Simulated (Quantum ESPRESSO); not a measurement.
# K2Te under changes of volume

One of the cells (45.145 Å³/atom); the others are scaled copies at fixed shape and fractional positions:

```
CELL_PARAMETERS angstrom
0.00000 4.07600 4.07600
4.07600 0.00000 4.07600
4.07600 4.07600 0.00000
ATOMIC_POSITIONS crystal
Te 0.00000 0.00000 0.00000
K 0.75000 0.75000 0.75000
K 0.25000 0.25000 0.25000
```

| Property | Result |
| --- | --- |
| Program | Quantum ESPRESSO 7.5 |
| Functional | LDA |
| Potentials or basis | GBRV 1.5 LDA |
| Cutoff | 612 eV |
| Density cutoff | 4898 eV |
| k mesh | 6 × 6 × 6 |
| Occupations | fermi-dirac, width 0.05 eV |
| Spin | no spin polarisation |

| volume (Å³/atom) | energy over the lowest point (meV/atom) | pressure (GPa) | gap on the mesh (eV) |
| --- | --- | --- | --- |
| 42.436 | 0.00 | -0.5 | 2.10 |
| 43.339 | 2.87 | -0.8 | 2.05 |
| 44.242 | 7.47 | -1.1 | 2.01 |
| 45.145 | 13.37 | -1.3 | 1.96 |
| 46.048 | 20.61 | -1.6 | 1.92 |
| 46.951 | ? | ? | ? |
| 47.854 | 38.32 | -1.9 | 1.84 |

Problem. What does the run at 46.951 Å³/atom give?

Solution. Energy over the lowest point 28.94 meV/atom; pressure -1.7 GPa; gap on the mesh 1.88 eV.

Worked out: A Birch-Murnaghan fit of order 3 (a polynomial in V^(-2/3)) to the other rows has its minimum at 41.48 Å³/atom, just outside them, with B0 = V·E''(V) = 16.8 GPa and B' = 4.5. It gives 28.97 meV/atom at 46.951 Å³/atom, against the run's 28.94, and -dE/dV = -1.6 GPa, against -1.7. A straight line through the other rows of the gap, of slope -2.16 eV per unit of ln V, gives 1.88 eV, against the run's 1.88.

Energies are extrapolated to zero smearing.

Caveats: spin-orbit coupling is left out, which moves the levels of the heavy elements.

A mesh can miss the band edges.

Cost: 7 timed runs behind this (LDA single point; inputs of 3 atoms) took 50 to 70 s of wall time each (median 65 s), on 2 MPI ranks of AMD EPYC 7571. Launch command: `OMP_NUM_THREADS=1 mpirun -n 2 pw.x -nk 2 -in pw.in > pw.out`. The hosts were shared with other jobs, which can slow a run.
